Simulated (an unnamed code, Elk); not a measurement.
**Density of states of SnSb**

```yaml
crystal:
  lattice:
    - [0.00000, 3.06500, 3.06500]
    - [3.06500, 0.00000, 3.06500]
    - [3.06500, 3.06500, 0.00000]
  atoms:
    - { symbol: Sn, position: [0.00000, 0.00000, 0.00000] }
    - { symbol: Sb, position: [0.50000, 0.50000, 0.50000] }
```

The cell is COD entry 9008724, as deposited and not checked against the literature; nothing was relaxed.

No spin–orbit coupling, which matters for the heavy atoms here.

Computed with DFT, PBE, all-electron APW+lo, Dirac cores, scalar-relativistic bands in Elk 11.2.3 with local patches.

The runs use a Γ-centred 8×8×8 k mesh, Fermi–Dirac smearing of 0.0816 eV, R·Kmax = 8 on the mean sphere radius, lmax = 10, no spin polarisation; the unnamed code's LAPW agrees with Elk's plain run of this crystal in finding no gap (where the two part, Elk's levels and gaps are left out).

States per eV and cell, averaged over 0.4 eV, from -5.9 to 3.9 eV, with energies (bin centres) from the Fermi level; empty bins are left out. The partial columns, the largest 5 alone, are parts inside the muffin-tin spheres by angular momentum, or the part between the spheres (interstitial), summed over atoms of an element.

| E (eV) | total | interstitial | Sb p | Sn p | Sn s | Sb s |
| --- | --- | --- | --- | --- | --- | --- |
| -5.8 | 0.51 | 0.15 | 0.04 | 0.01 | 0.20 | 0.11 |
| -5.4 | 0.31 | 0.09 | 0.03 | 0.01 | 0.11 | 0.07 |
| -5.0 | 0.22 | 0.07 | 0.02 | 0.01 | 0.07 | 0.05 |
| -4.7 | 0.35 | 0.15 | 0.06 | 0.04 | 0.05 | 0.04 |
| -4.3 | 0.60 | 0.30 | 0.13 | 0.09 | 0.04 | 0.03 |
| -3.9 | 0.70 | 0.37 | 0.16 | 0.11 | 0.03 | 0.02 |
| -3.5 | 0.78 | 0.40 | 0.19 | 0.12 | 0.03 | 0.02 |
| -3.1 | 1.07 | 0.55 | 0.28 | 0.18 | 0.02 | 0.02 |
| -2.7 | 1.34 | 0.68 | 0.37 | 0.23 | 0.02 | 0.01 |
| -2.3 | 1.34 | 0.66 | 0.38 | 0.23 | 0.02 | 0.01 |
| -2.0 | 1.35 | 0.65 | 0.40 | 0.23 | 0.03 | 0.02 |
| -1.6 | 1.37 | 0.64 | 0.42 | 0.22 | 0.04 | 0.02 |
| -1.2 | 1.33 | 0.60 | 0.43 | 0.20 | 0.04 | 0.02 |
| -0.8 | 1.35 | 0.59 | 0.45 | 0.19 | 0.05 | 0.02 |
| -0.4 | 1.14 | 0.49 | 0.37 | 0.15 | 0.06 | 0.02 |
| 0.0 | 1.24 | 0.54 | 0.33 | 0.18 | 0.11 | 0.03 |
| 0.4 | 1.25 | 0.53 | 0.30 | 0.20 | 0.12 | 0.04 |
| 0.7 | 0.58 | 0.24 | 0.11 | 0.11 | 0.06 | 0.03 |
| 1.1 | 0.11 | 0.05 | 0.02 | 0.03 | 0.01 | 0.01 |
| 1.5 | 0.25 | 0.12 | 0.03 | 0.08 | 0.00 | 0.01 |
| 1.9 | 0.97 | 0.43 | 0.14 | 0.28 | 0.02 | 0.03 |
| 2.3 | 1.51 | 0.66 | 0.22 | 0.41 | 0.04 | 0.07 |
| 2.7 | 1.37 | 0.62 | 0.20 | 0.34 | 0.04 | 0.07 |
| 3.1 | 1.37 | 0.71 | 0.19 | 0.26 | 0.04 | 0.05 |
| 3.4 | 1.45 | 0.79 | 0.20 | 0.23 | 0.04 | 0.04 |
| 3.8 | 1.11 | 0.52 | 0.21 | 0.21 | 0.05 | 0.03 |

**Question.** Which of the resolved shells contributes most within 0.3 eV of the Fermi level?

**Answer.** Sb p, with 26 % of all states there; Sn p follows with 15 %.

Wall time of the runs with 2 atoms in the input: unnamed code, 20 s on one thread (processor not recorded). Time covers all that its run computed. Some hosts were shared, and the unnamed code was a development build.
